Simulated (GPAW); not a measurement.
Runs of GPAW 26.7.0 on TiRh. Symmetry: P4/mmm, No. 123, tetragonal system. The conventional cell has a = 2.988 Å, b = 2.988 Å, c = 3.350 Å, α = 90.00°, β = 90.00°, γ = 90.00°. Around Rh (site symmetry 4/mmm) lie 8 Ti at 2.70 Å and 4 Rh at 2.99 Å. Ti (site symmetry 4/mmm) has 8 Rh at 2.70 Å and 4 Ti at 2.99 Å as nearest neighbours. 

```csv
task,level,potentials or basis,k mesh,band path,band points,pressure (GPa),V0 of scaled cells (Å³/atom),B0 (GPa)
equation of state,PBEsol,"PAW data sets generated in the run's folder for this functional, pw",9 × 9 × 8,-,-,-,14.55,(a)
band structure,LDA,"the program's PAW data sets (release 1.2.1) made for this functional, pw",7 × 7 × 7,"GXMGZRAZ,XR,MA",60,-11.4,-,-
band structure,PBEsol,"PAW data sets generated in the run's folder for this functional, pw",7 × 7 × 7,"GXMGZRAZ,XR,MA",60,-6.0,-,-
equation of state,LDA,"the program's PAW data sets (release 1.2.1) made for this functional, pw",7 × 7 × 7,-,-,-,14.16,225
single point,PBEsol,"PAW data sets generated in the run's folder for this functional, pw",9 × 9 × 8,-,-,(b),-,-
```

Alike in all rows: no spin polarisation; cell as given; cutoff (eV) 600; smearing fermi-dirac 0.05 eV.

Question: Estimate the missing entries.

Answer: (a) 207; (b) -5.9.

Caveats: the cell was scaled at fixed shape and fractional positions, which overstates the stiffness of a crystal with free parameters, most of all of layers and chains (some runs).

Not every run made on this cell is shown here.

Wall times with 2 atoms in the input: LDA band structure, 43 s; PBEsol single point, 46 s; PBEsol band structure, 47 s; LDA equation of state, 2.6 min; PBEsol equation of state, 4.8 min. They ran on one thread of Arm Neoverse V1. The times give a sense of scale, and aren't a controlled comparison. The hosts were shared with other jobs.
